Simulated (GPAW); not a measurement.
A calculation with GPAW 26.7.0 of ScCu (cli, structure from a P1 CIF):

File ScCu.cif:

```cif
data_ScCu
_cell_length_a 3.25600000
_cell_length_b 3.25600000
_cell_length_c 3.25600000
_cell_angle_alpha 90.00000000
_cell_angle_beta 90.00000000
_cell_angle_gamma 90.00000000
_space_group_name_H-M_alt 'P1'
_space_group_name_Hall 'P 1'
_space_group_IT_number 1
loop_
_space_group_symop_operation_xyz
'x,y,z'
loop_
_atom_site_label
_atom_site_type_symbol
_atom_site_symmetry_multiplicity
_atom_site_Wyckoff_symbol
_atom_site_fract_x
_atom_site_fract_y
_atom_site_fract_z
_atom_site_occupancy
Cu1 Cu 1 a 0.0000000000 0.0000000000 0.0000000000 1
Sc1 Sc 1 a 0.5000000000 0.5000000000 0.5000000000 1
```

Potentials or basis: GPAW PAW data sets (gpaw-data 1.2.1), pw.

The run is started by

```bash
$ OMP_NUM_THREADS=1 gpaw run ScCu.cif -p 'mode=PW(600),xc=PBE,kpts={size:(8,8,8),gamma:True},occupations={name:fermi-dirac,width:0.05},nbands=23,convergence={density:1e-05,energy:1e-05},maxiter=150,txt=gpaw.txt' --properties efs -w gs.gpw
```

**Question.** Write the same calculation in another form: ASE script, structure typed inline.

**Answer.** As run:

File run.py:

```python
from ase import Atoms
from ase.dft.bandgap import bandgap
from ase.io import write
from ase.units import GPa
from gpaw import GPAW, PW

atoms = Atoms(['Cu', 'Sc'],
              cell=[[3.256, 0.0, 0.0],
                    [0.0, 3.256, 0.0],
                    [0.0, 0.0, 3.256]],
              scaled_positions=[[0.0, 0.0, 0.0],
                                [0.5, 0.5, 0.5]],
              pbc=True)

calc = GPAW(mode=PW(600),
            xc='PBE',
            kpts={'size': (8, 8, 8), 'gamma': True},
            occupations={'name': 'fermi-dirac', 'width': 0.05},
            nbands=23,
            convergence={'density': 1e-05, 'energy': 1e-05},
            maxiter=150,
            txt='gpaw.txt')
atoms.calc = calc
energy = atoms.get_potential_energy()
forces = atoms.get_forces()
stress = atoms.get_stress()
calc.write('gs.gpw')
write('result.traj', atoms)
print(f'Energy: {energy:.6f} eV')
print('Forces (eV/A):')
print(forces.round(4))
print('Stress (GPa):', (stress / GPa).round(3))
print('Fermi level:', round(calc.get_fermi_level(), 4), 'eV')
print(f'Gap: {bandgap(calc)[0]:.4f} eV, direct: {bandgap(calc, direct=True)[0]:.4f} eV')
```

Potentials or basis: GPAW PAW data sets (gpaw-data 1.2.1), pw.

Command:

```sh
$ OMP_NUM_THREADS=1 python run.py
```

Both were run:

|  | cli, structure from a P1 CIF | ASE script, structure typed inline |
| --- | --- | --- |
| Pressure | 0.3 GPa | 0.3 GPa |
| Band gap on the k mesh | none (metal or under the smearing width) | none (metal or under the smearing width) |

Keys that steer only the numerical path or the files written may differ.

Caveat: with these Cu and Au data sets, volumes or pressures lay over 1.5 % or 2 GPa off other programs in two to four cells of ten.

Cost: two timed runs behind this (PBE single point; inputs of 2 atoms) took 17 s of wall time each, on one thread of Arm Neoverse V2. The hosts were shared with other jobs.
